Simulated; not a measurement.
Ba3Zr2O7 (I4/mmm) from a database of computed structures at its r2SCAN geometry, run in a PAW code at 2 levels of theory. Calculated for a static, non-magnetic cell.

The PBE+SOC input:
```yaml
crystal:
  lattice:
    - [-2.1016937438, 2.1016937438, 10.9266148794]
    - [2.1016937438, -2.1016937438, 10.9266148794]
    - [2.1016937438, 2.1016937438, -10.9266148794]
  atoms:
    - { symbol: Ba, position: [0.0, 0.0, 0.0] }
    - { symbol: Ba, position: [0.8139730138, 0.8139730138, 0.0] }
    - { symbol: Ba, position: [0.1860269862, 0.1860269862, 0.0] }
    - { symbol: Zr, position: [0.5972832544, 0.5972832544, 0.0] }
    - { symbol: Zr, position: [0.4027167456, 0.4027167456, 0.0] }
    - { symbol: O, position: [0.0962058705, 0.5962058705, 0.5] }
    - { symbol: O, position: [0.5, 0.5, 0.0] }
    - { symbol: O, position: [0.6930461102, 0.6930461102, 0.0] }
    - { symbol: O, position: [0.4037941295, 0.9037941295, 0.5] }
    - { symbol: O, position: [0.5962058705, 0.0962058705, 0.5] }
    - { symbol: O, position: [0.3069538898, 0.3069538898, 0.0] }
    - { symbol: O, position: [0.9037941295, 0.4037941295, 0.5] }
kpoints:
  mp_grid: { grid: [8, 8, 8] }
  band_path:
    path:
      - [0.0, 0.0, 0.0]
      - [0.0, 0.0, 0.5]
      - [0.25, 0.25, 0.25]
      - [0.0, 0.5, 0.0]
      - [0.5, 0.5, -0.5]
      - [0.259249273, 0.740750727, -0.259249273]
      - [-0.259249273, 0.259249273, 0.259249273]
      - [-0.018498546, 0.018498546, 0.5]
      - [0.5, 0.5, -0.018498546]
    npoints: 1
hamiltonian:
  xc: pbe
scf:
  occupations: { method: fixed }
  n_extra_bands: 14
magnetization:
  noncollinear: true
  spin_orbit: true
output:
  forces: true
  stress: true
  eigenvalues: true
```

Main results, then, where recorded, the levels near the gap in eV from the Fermi energy (columns number the bands from 0), one row a point of the path (Γ, X, P, N, M, S, S₀, R, G):
```
Crystal: 12 atoms, lattice volume = 193.057 Å³
Symmetry: 16 space group operations + 16 with time reversal
Magnetic group: BNS 139.532 (UNI 1192)
```
```
Basis set: ecut = 420 eV, 3753 PW (Γ), FFT grids on a1+a3, a2+a3, a3
Bands: 110, of which v1, the nominal top of the filled ones, is band 96 counted from 1 (95 counted from 0)
k-points: 59 of 512
Free energy (F): -30225.122544 eV
Fermi energy:    9.209549 eV
--- Forces (eV/Å), atoms counted from 1 ---
  atom   1  Ba      0.00000      0.00000      0.00000
  atom   2  Ba      0.00000      0.00000    -0.00743
  atom   3  Ba      0.00000      0.00000      0.00743
  atom   4  Zr      0.00000      0.00000      0.01571
  atom   5  Zr      0.00000      0.00000    -0.01571
  atom   6  O       0.00000      0.00000      0.00080
  atom   7  O       0.00000      0.00000      0.00000
  atom   8  O       0.00000      0.00000      0.15371
  atom   9  O       0.00000      0.00000    -0.00080
  atom  10  O       0.00000      0.00000      0.00080
  atom  11  O       0.00000      0.00000    -0.15371
  atom  12  O       0.00000      0.00000    -0.00080
--- Stress (GPa, compression-positive) ---
        2.120286       0.000000       0.000000
        0.000000       2.120286       0.000000
        0.000000       0.000000       2.017261
  P = ⅓ Tr σ = 2.0859 GPa (20.859 kbar)
```

PBE+SOC gives an indirect gap of 3.21 eV, from X to Γ; the least direct gap is 3.30 eV at Γ.

r2SCAN. Against the first input these blocks differ (the band path and keys that only write files left aside):
```yaml
hamiltonian:
  xc: r2scan
scf:
  occupations: { method: fixed }
  n_extra_bands: 7
```
(magnetization left out)

```
Basis set: ecut = 500 eV, 4911 PW (Γ), FFT grids on a1+a3, a2+a3, a3
Bands: 55, of which v1, the nominal top of the filled ones, is band 48 counted from 1 (47 counted from 0)
k-points: 59 of 512
Free energy (F): -30287.004552 eV
Fermi energy:    8.911961 eV
--- Forces (eV/Å), atoms counted from 1 ---
  atom   1  Ba      0.00000      0.00000      0.00000
  atom   2  Ba      0.00000      0.00000    -0.00029
  atom   3  Ba      0.00000      0.00000      0.00029
  atom   4  Zr      0.00000      0.00000      0.00119
  atom   5  Zr      0.00000      0.00000    -0.00119
  atom   6  O       0.00000      0.00000      0.00055
  atom   7  O       0.00000      0.00000      0.00000
  atom   8  O       0.00000      0.00000    -0.00061
  atom   9  O       0.00000      0.00000    -0.00055
  atom  10  O       0.00000      0.00000      0.00055
  atom  11  O       0.00000      0.00000      0.00061
  atom  12  O       0.00000      0.00000    -0.00055
--- Stress (GPa, compression-positive) ---
        0.002777       0.000000       0.000000
        0.000000       0.002777       0.000000
        0.000000       0.000000       0.003283
  P = ⅓ Tr σ = 0.0029 GPa (0.029 kbar)
```
```tsv
band_43	band_44	band_45	band_46	band_47	band_48	band_49	band_50
-0.400	-0.400	-0.227	-0.227	-0.110	3.724	3.889	4.165
-0.252	-0.227	-0.212	-0.190	0.000	5.187	5.282	6.442
-0.404	-0.212	-0.190	-0.071	-0.071	5.233	5.233	6.480
-0.774	-0.493	-0.477	-0.286	-0.033	4.691	5.623	5.796
-0.458	-0.458	-0.372	-0.192	-0.192	3.735	3.875	4.244
-0.775	-0.526	-0.492	-0.227	-0.051	4.701	5.609	5.826
-0.775	-0.526	-0.492	-0.227	-0.051	4.701	5.609	5.826
-0.252	-0.234	-0.209	-0.196	-0.005	5.192	5.281	6.435
-0.252	-0.234	-0.209	-0.196	-0.005	5.192	5.281	6.435
```

r2SCAN gives an indirect gap of 3.72 eV, from X to Γ; the least direct gap is 3.83 eV at Γ. The mean stress is close to zero (0.00 GPa).

Totals of different functionals, or with and without spin-orbit coupling, can't be compared.

Only the levels marked +SOC include spin-orbit coupling.

Timing: 5 timed runs behind this (inputs of 12 atoms) took 16 to 54 s of wall time each (median 33 s), on one NVIDIA H100 GPU, with 2 threads of AMD EPYC 7R13 (Zen 3). For example: r2SCAN single point, 16 s; PBE band structure, 18 s; r2SCAN relaxation, 33 s; PBE relaxation, 38 s. The times give a sense of scale, and aren't a controlled comparison. The hosts were shared, and the program was a development build.
